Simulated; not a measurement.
TaRu: stiffness from a series of strains

```yaml
crystal:
  lattice:
    - [3.05300, 0.00000, 0.00000]
    - [0.00000, 3.05300, 0.00000]
    - [0.00000, 0.00000, 3.38900]
  atoms:
    - { symbol: Ta, position: [0.50000, 0.50000, 0.50000] }
    - { symbol: Ru, position: [0.00000, 0.00000, 0.00000] }
```

Atom numbers follow the list: Ta1, Ru2.

The geometry is COD entry 1523017, unchecked; take it as a test cell.

Spin polarisation is left out, and whether a magnetic state lies lower isn't shown here.

No spin–orbit coupling, which matters for the heavy atoms here.

Computed with DFT, LDA, all-electron LAPW, scalar-relativistic.

The runs use a Γ-centred 11×11×10 k mesh, Fermi–Dirac smearing of 0.05 eV, basis error target 0.5 meV/atom, no spin polarisation.

The strain is applied along the Cartesian axes of the cell as listed (γ is the engineering shear, twice εxy = εyz = εzx). Fractional coordinates are held (clamped ions).

σ is the change of stress from the unstrained cell, whose pressure is -10.31 GPa (positive in compression); in σ tension is positive, so slopes are stress–strain coefficients at that pressure. In a metal the k mesh adds noise.

Only quantities that a quadratic follows smoothly over the whole series are listed; rougher ones are left out.

| γ | σxy (GPa) | σyz (GPa) |
| --- | --- | --- |
| -0.0200 | -1.36 | -1.18 |
| 0.0000 | 0.00 | 0.00 |
| 0.0100 | 0.66 | 0.54 |
| 0.0200 | 1.30 | 1.10 |

Problem. Fit the series and read off the stiffness at zero strain.

Solution. Least-squares fits y = p0 + p1 x + p2 x² to the rows give σxy (GPa): p1 = 66.5, p2 = -77; σyz (GPa): p1 = 56.9, p2 = -82.

Problem. One run, at γ = -0.0100, is withheld. Predict its row.

Solution. The fits give -0.67, -0.59; the run gave -0.66, -0.54.

Run times: 5 timed runs behind this (inputs of 2 atoms) took 83 s to 4.7 min of wall time each (median 2.9 min), on one thread of Arm Neoverse V2 or Intel Xeon Platinum 8488C (Sapphire Rapids). Launch command: `dft run input.yaml --threads 1 --pin off --max-ram 3072MiB --backend cpu --events-out ev --progress --plain --runs-dir out`. The hosts were shared, so the times are rough. The program was a development build.
